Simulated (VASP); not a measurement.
Set up this calculation in VASP 6.6.1, as the native input.

```yaml
Task: single point
Functional: PBE
Dispersion: D3(BJ)
Potentials_or_basis: VASP PAW PBE potentials, release 64 (Mo_sv, Se)
Cutoff: 520 eV
k_mesh: 8 × 8 × 8
Occupations: fermi-dirac, width 0.02 eV
Spin: no spin polarisation
Dipole_correction: no
Further_INCAR_settings: ALGO = Normal; EDIFF = 1e-06; NBANDS = 20
```

The structure of MoSe2 lies in POSCAR:

```
MoSe2
1.0
    1.6413134859      0.9476127829      6.3302395699
   -1.6413134859      0.9476127829      6.3302395699
    0.0000000000     -1.8952255658      6.3302395699
Mo Se
1 2
Direct
    0.6668176433      0.6668176433      0.6668176433
    0.4214063037      0.4214063037      0.4214063037
    0.2454430530      0.2454430530      0.2454430530
```

Measurements of this composition are mostly on another form, of space group No. 194.

These files were run (other wordings do the same):

INCAR

```
SYSTEM = MoSe2
PREC     = Accurate       ! precision mode
ENCUT    = 520            ! plane-wave cutoff, eV
EDIFF    = 1E-6           ! SCF threshold, eV
ISMEAR   = -1             ! smearing method
SIGMA    = 0.02           ! smearing width, eV
LREAL    = .False.        ! projectors in reciprocal space
LASPH    = .True.         ! aspherical terms in the spheres
NELM     = 100            ! most SCF steps
ALGO     = Normal         ! electronic algorithm
ISIF     = 2              ! what is computed and relaxed
LWAVE    = .False.        ! write WAVECAR
LCHARG   = .False.        ! write CHGCAR
GGA      = PE             ! functional
IVDW     = 12             ! dispersion correction
NBANDS   = 20             ! bands
```

KPOINTS

```
regular mesh
0
Gamma
  8 8 8
  0 0 0
```

Potentials or basis: VASP PAW PBE potentials, release 64 (Mo_sv, Se).

Launch:

```console
$ cat potpaw_PBE.64/Mo_sv/POTCAR potpaw_PBE.64/Se/POTCAR > POTCAR
$ mpirun -np 1 vasp_std > vasp.out
```

Results of the run:

The pressure is 0.3 GPa, the largest force is 0.037 eV/Å and the band gap on the k mesh is 0.85 eV, indirect (least direct gap 1.77 eV). The dispersion energy per atom is -0.480 eV.

It took 2.6 min on 1 thread of Intel(R) Xeon(R) Platinum 8488C (Sapphire Rapids), with other jobs on the host, peak memory 0.37 GiB.
